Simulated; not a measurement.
Two inputs for AlN with oxygen replacing N

This input was run with an electronic-structure code:

```yaml
crystal:
  lattice:
    - [9.339, 0.0, 0.0]
    - [-3.113, 5.391874164, 0.0]
    - [0.0, 0.0, 9.962]
  atoms:
    - { symbol: Al, position: [0.1112431833, 0.3334982254, -0.0096431843] }
    - { symbol: Al, position: [0.1115131497, 0.333770181, 0.4994376083] }
    - { symbol: Al, position: [0.1109477906, 0.8333709229, -0.0010197804] }
    - { symbol: Al, position: [0.111287671, 0.8335058105, 0.5010470096] }
    - { symbol: Al, position: [0.4450834208, 0.333973778, -0.0007830756] }
    - { symbol: Al, position: [0.4452592935, 0.3331182391, 0.5003082328] }
    - { symbol: Al, position: [0.445150179, 0.8338983365, -0.0006716726] }
    - { symbol: Al, position: [0.4457681755, 0.8353401363, 0.5003905537] }
    - { symbol: Al, position: [0.778138172, 0.3339915581, -0.0004817577] }
    - { symbol: Al, position: [0.7776947827, 0.3340002485, 0.5002520472] }
    - { symbol: Al, position: [0.7778849097, 0.8331648545, -0.0002498416] }
    - { symbol: Al, position: [0.7773475605, 0.8324384328, 0.5004253313] }
    - { symbol: Al, position: [0.2243056108, 0.1644839617, 0.2515805607] }
    - { symbol: Al, position: [0.2232938148, 0.1663174534, 0.7482240616] }
    - { symbol: Al, position: [0.2246028823, 0.6726551445, 0.2514659217] }
    - { symbol: Al, position: [0.2233050668, 0.6687814448, 0.7483520471] }
    - { symbol: Al, position: [0.5566754555, 0.1682633905, 0.249337936] }
    - { symbol: Al, position: [0.5558568098, 0.1668556974, 0.7500635729] }
    - { symbol: Al, position: [0.5544387798, 0.6653997586, 0.2503064157] }
    - { symbol: Al, position: [0.5562629517, 0.667386319, 0.7500293744] }
    - { symbol: Al, position: [0.8848131821, 0.1634505727, 0.2517512615] }
    - { symbol: Al, position: [0.8880867351, 0.1661382114, 0.748239721] }
    - { symbol: Al, position: [0.8897362218, 0.667633278, 0.2507885514] }
    - { symbol: Al, position: [0.8886288033, 0.6665732306, 0.7501780107] }
    - { symbol: O, position: [0.1105069395, 0.3329210906, 0.1840536104], spin: 1.0 }
    - { symbol: "N", position: [0.1115914441, 0.3338613085, 0.690954476] }
    - { symbol: "N", position: [0.111516007, 0.834014452, 0.1902075726] }
    - { symbol: "N", position: [0.1103396376, 0.8327533861, 0.6912652922] }
    - { symbol: "N", position: [0.443885804, 0.3329605543, 0.1901901322] }
    - { symbol: "N", position: [0.4455716625, 0.3345039024, 0.6909224264] }
    - { symbol: "N", position: [0.4446541095, 0.8339041434, 0.1903914508] }
    - { symbol: "N", position: [0.4454247627, 0.8338817998, 0.6909494844] }
    - { symbol: "N", position: [0.779397241, 0.334713161, 0.1904475267] }
    - { symbol: "N", position: [0.7778026668, 0.3340378928, 0.6908773555] }
    - { symbol: "N", position: [0.7776163846, 0.833223159, 0.19086444] }
    - { symbol: "N", position: [0.7780529743, 0.8330336457, 0.6909457045] }
    - { symbol: "N", position: [0.2225698672, 0.1665157356, 0.4412322902] }
    - { symbol: "N", position: [0.2228926944, 0.1665609245, 0.9397981496] }
    - { symbol: "N", position: [0.2228645395, 0.66770765, 0.4411294054] }
    - { symbol: "N", position: [0.2229335837, 0.6679922149, 0.940006158] }
    - { symbol: "N", position: [0.5563230946, 0.1675121532, 0.4398689493] }
    - { symbol: "N", position: [0.555903762, 0.1669138142, 0.9409836582] }
    - { symbol: "N", position: [0.5555463577, 0.6665750776, 0.4408301364] }
    - { symbol: "N", position: [0.5559599449, 0.6671315125, 0.9410530073] }
    - { symbol: "N", position: [0.8888871846, 0.1666106418, 0.4414205166] }
    - { symbol: "N", position: [0.8884619666, 0.1662884837, 0.9398799724] }
    - { symbol: "N", position: [0.8893116361, 0.667173974, 0.441226939] }
    - { symbol: "N", position: [0.888992711, 0.6669373013, 0.9411724406] }
magnetization:
  spin_polarized: true
kpoints:
  mp_grid: { grid: [3, 4, 2] }
scf:
  occupations: { method: gaussian, width: 0.3 }
  n_extra_bands: 16
hamiltonian:
  xc: pbe
  pseudopotentials: { kind: paw }
output:
  forces: true
  stress: true
  populations: true
  efg:
    quadrupole_moments_barn: { Al: 0.1466, O: -0.02558, "N": 0.02044 }
    contact_densities: true
```

It converged. Of its output the block on the nuclei alone is shown, without the SCF iterations, energies, forces and stress (one atom of each set, the first 14 sets):

```
--- PAW observables at the nuclei: V_zz in 10²¹ V/m², potentials from the cell's mean, atoms counted from 1 ---
  atom   1  Al V_zz =    +3.702975   η = 0.0114   by run symmetry: allowed   C_q = +13.1262 MHz
            electrostatic potential = -1230.909373 V   contact ρ = 10081.936010 e/Å³   contact ρ_s (e/Å³): all electrons +0.000005, valence +0.000005
  atom   2  Al V_zz =    +0.411680   η = 0.0372   by run symmetry: allowed   C_q = +1.4593 MHz
            electrostatic potential = -1231.290583 V   contact ρ = 10081.489347 e/Å³   contact ρ_s (e/Å³): all electrons -0.000000, valence -0.000000
  atom   3  Al V_zz =    +0.636729   η = 0.3712   by run symmetry: allowed   C_q = +2.2571 MHz
            electrostatic potential = -1231.281102 V   contact ρ = 10081.557544 e/Å³   contact ρ_s (e/Å³): all electrons -0.000000, valence -0.000000
  atom   4  Al V_zz =    +0.323401   η = 0.9867   by run symmetry: allowed   C_q = +1.1464 MHz
            electrostatic potential = -1231.378358 V   contact ρ = 10081.620867 e/Å³   contact ρ_s (e/Å³): all electrons +0.000001, valence +0.000001
  atom   5  Al V_zz =    +0.575670   η = 0.3710   by run symmetry: allowed   C_q = +2.0406 MHz
            electrostatic potential = -1231.336131 V   contact ρ = 10081.580321 e/Å³   contact ρ_s (e/Å³): all electrons -0.000000, valence -0.000000
  atom   6  Al V_zz =    +0.386048   η = 0.4553   by run symmetry: allowed   C_q = +1.3685 MHz
            electrostatic potential = -1231.374015 V   contact ρ = 10081.593157 e/Å³   contact ρ_s (e/Å³): all electrons +0.000000, valence +0.000000
  atom   7  Al V_zz =    +0.584107   η = 0.3883   by run symmetry: allowed   C_q = +2.0705 MHz
            electrostatic potential = -1231.337083 V   contact ρ = 10081.573612 e/Å³   contact ρ_s (e/Å³): all electrons -0.000000, valence -0.000000
  atom   8  Al V_zz =    +0.388304   η = 0.5863   by run symmetry: allowed   C_q = +1.3764 MHz
            electrostatic potential = -1231.370931 V   contact ρ = 10081.583536 e/Å³   contact ρ_s (e/Å³): all electrons +0.000000, valence +0.000000
  atom   9  Al V_zz =    +0.542045   η = 0.3570   by run symmetry: allowed   C_q = +1.9214 MHz
            electrostatic potential = -1231.336309 V   contact ρ = 10081.584502 e/Å³   contact ρ_s (e/Å³): all electrons -0.000000, valence -0.000000
  atom  10  Al V_zz =    +0.406326   η = 0.4838   by run symmetry: allowed   C_q = +1.4403 MHz
            electrostatic potential = -1231.380414 V   contact ρ = 10081.623613 e/Å³   contact ρ_s (e/Å³): all electrons -0.000000, valence -0.000000
  atom  11  Al V_zz =    +0.547541   η = 0.4041   by run symmetry: allowed   C_q = +1.9409 MHz
            electrostatic potential = -1231.333484 V   contact ρ = 10081.579071 e/Å³   contact ρ_s (e/Å³): all electrons -0.000000, valence -0.000000
  atom  12  Al V_zz =    +0.402979   η = 0.5640   by run symmetry: allowed   C_q = +1.4285 MHz
            electrostatic potential = -1231.381901 V   contact ρ = 10081.635271 e/Å³   contact ρ_s (e/Å³): all electrons -0.000000, valence -0.000000
  atom  13  Al V_zz =    +2.669990   η = 0.2061   by run symmetry: allowed   C_q = +9.4645 MHz
            electrostatic potential = -1230.824814 V   contact ρ = 10082.061982 e/Å³   contact ρ_s (e/Å³): all electrons +0.000007, valence +0.000007
  atom  14  Al V_zz =    +0.757582   η = 0.3730   by run symmetry: allowed   C_q = +2.6855 MHz
            electrostatic potential = -1231.350758 V   contact ρ = 10081.604192 e/Å³   contact ρ_s (e/Å³): all electrons -0.000000, valence -0.000000
```

Q: Can these gradients be trusted, and how do they compare with a run on standard settings?

A: Not as converged values. Against the standard input the change is `scf.occupations.method`: fermi_dirac → gaussian; `scf.occupations.width`: 0.01 → 0.3; `scf.n_extra_bands`: not typed → 16. A site carries the number of its first atom; V_zz in 10²¹ V/m².

```csv
site,atom,V_zz standard,η standard,V_zz here,η here
Al1,1,3.69,0.01,3.70,0.01
Al13,13,2.65,0.21,2.67,0.21
Al15,15,2.66,0.19,2.67,0.19
Al17,17,0.28,0.45,0.27,0.56
Al21,21,2.84,0.22,2.86,0.22
O,25,0.15,0.66,0.16,0.62
N27,27,0.60,0.23,0.63,0.21
N31,31,0.32,0.20,0.33,0.23
N33,33,0.30,0.23,0.29,0.29
N35,35,0.26,0.30,0.28,0.28
N38,38,0.13,0.72,0.14,0.62
N40,40,0.11,0.96,0.12,0.77
```

The largest change of V_zz along a kept axis is on N27, from 0.60 to 0.63. In per cent, |V_zz| changes by 0 to +1 on Al (all sites that start above 2). Where |V_zz| stays above 0.1 and the axes keep their order, η moves most on N40, from 0.96 to 0.77. On N47 (not in the table) the largest principal value lies along another axis in the second run, so the two V_zz can't be compared directly. The table leaves out 36 of the 48 sites, with |V_zz| up to 0.78; their tensors move by 0.02 at most along any direction. The statements above cover all sites. New warnings: moment headroom below auto. In the changed run the smearing of 0.30 eV is wide against a gap of 0.0 eV, so its values aren't converged ones.

On the reference run: The defect repeats with the cell of 48 atoms, so it feels its images: sites between two images don't show the values beside a lone defect, and zeros or small values of η there can come from the images' arrangement. Al and N carry a gradient in the pure host already, so the values there aren't the defect's effect alone. The centre was started off its lattice site, so that it could distort. The defect cell has no gap above 0.1 eV on its mesh, so the values can hang on the smearing and the k-mesh. The cell keeps the host's lattice, where the PBE pressure is 5 GPa. The start moments die out, and the run ends without spin.

Cost: of two timed runs behind this (inputs of 48 atoms), the shorter took 2.1 min of wall time and the longer 7.5 min, on 4 threads of Arm Neoverse V1 or Arm Neoverse V2. Launch command: `dft run input.yaml --threads 4 --pin off --max-ram 10240MiB --backend cpu --events-out ev --progress --plain --runs-dir out`. The machines were shared, so the times are rough. The program was a development build.
